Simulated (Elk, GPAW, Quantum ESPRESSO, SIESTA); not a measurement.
# The bulk modulus of Pb

The structure is cubic, space group Fm-3m (No. 225). The conventional cell has a = 4.950 Å, b = 4.950 Å, c = 4.950 Å, α = 90.00°, β = 90.00°, γ = 90.00°. Pb (site symmetry m-3m) has 12 Pb at 3.50 Å as nearest neighbours.

```csv
rung,level,program and potentials,cutoff (eV),k mesh,smearing,core time,chip,bulk modulus (GPa),notes
LDA,LDA,"GPAW, the program's PAW data sets (release 1.2.1) made for this functional",600,9 × 9 × 9,fermi-dirac 0.05,-,AMD EPYC 9R45 Zen 5,55.4,-
GGA + dispersion,BLYP+D3(BJ),"GPAW, PAW data sets generated for this functional",600,9 × 9 × 9,fermi-dirac 0.05,-,AMD EPYC 9R45 Zen 5,43.6,-
GGA,PBEsol,"Quantum ESPRESSO, PseudoDojo 0.4.1 SR PBEsol standard",762,9 × 9 × 9,fermi-dirac 0.05,39 s,Arm Neoverse V2,49.3,-
GGA + dispersion,PBEsol+D3(zero damping),"GPAW, PAW data sets generated for this functional",600,9 × 9 × 9,fermi-dirac 0.05,-,Arm Neoverse V1,53.8,-
GGA + dispersion,BP86+D4,"GPAW, PAW data sets generated for this functional",600,9 × 9 × 9,fermi-dirac 0.05,-,Arm Neoverse V1,52.5,-
GGA + dispersion,PW91+D3(BJ),"GPAW, PAW data sets generated for this functional",600,9 × 9 × 9,fermi-dirac 0.05,-,Arm Neoverse V1,45.6,-
LDA,LDA,"Quantum ESPRESSO, GBRV 1.5 LDA",612,9 × 9 × 9,fermi-dirac 0.05,62 s,Arm Neoverse V1,55.3,-
non-local van der Waals functional,optB88-vdW,"GPAW, GPAW PAW data sets (gpaw-data 1.2.1)",600,9 × 9 × 9,fermi-dirac 0.05,-,Arm Neoverse V1,42.2,potentials made for PBE
GGA,AM05,"SIESTA, files PseudoDojo sr-pbesol-0.4.1-standard, SZP (energy shift 0.002 Ry)",-,9 × 9 × 9,fermi-dirac 0.05,-,Intel Xeon 6975P-C Granite Rapids,46.2,atomic basis; potentials made for PBEsol
GGA,PBE,"Elk, all-electron APW+lo, large basis",-,9 × 9 × 9,fermi-dirac 0.05,-,Arm Neoverse V1,38.9,-
non-local van der Waals functional,rev-vdW-DF2,"Quantum ESPRESSO, PseudoDojo 0.4.1 SR PBE standard",762,9 × 9 × 9,fermi-dirac 0.05,7.8 min,Arm Neoverse V1,42.8,potentials made for PBE
non-local van der Waals functional,vdW-DF-C09,"Quantum ESPRESSO, PseudoDojo 0.4.1 SR PBE standard",762,9 × 9 × 9,fermi-dirac 0.05,7.8 min,Arm Neoverse V1,49.5,potentials made for PBE
```

Times are single runs on shared hosts and different chips, so they are rough; meshes, cutoffs and the tasks' sizes weigh on the time. Task: equation of state. All rows: no spin polarisation. Smearing widths are in eV. The cell comes from a database and isn't always the measured one. For a metal such meshes aren't converged. Meshes are those of the run's cell of 1 atom unless a note names another. Runs on faulty files, with rough fits or with known faults for this quantity aren't shown. No row holds spin-orbit coupling.

By rung: LDA 55.3 to 55.4; GGA + dispersion 43.6 to 53.8; GGA 38.9 to 49.3; non-local van der Waals functional 42.2 to 49.5; GGA in atomic bases 46.2 (GPa).

The bulk modulus depends mainly on how each functional treats exchange and correlation, and it shows no systematic link with core time. LDA gives the stiffest lattice, at 55.3 to 55.4 GPa, and PBE the softest, at 38.9 GPa. LDA overbinds, which normally shortens the bonds and steepens the energy curve under compression. PBE's stronger gradient enhancement of exchange weakens the cohesion, while PBEsol restrains that enhancement and falls between them at 49.3 GPa.

Adding D3 to PBEsol raises the value to 53.8 GPa, probably because the extra pairwise attraction contracts the lattice. Non-local correlation doesn't fix the stiffness by itself: vdW-DF-C09 is clearly stiffer than optB88-vdW and rev-vdW-DF2, which suggests that the accompanying exchange matters as much.

In lead the valence s electrons are relativistically stabilised and bonding rests largely on the p electrons, whose spin-orbit splitting tends to soften the lattice. Close agreement with experiment at this level could therefore reflect cancelling errors rather than a better functional.

The version of Quantum ESPRESSO was 7.5.
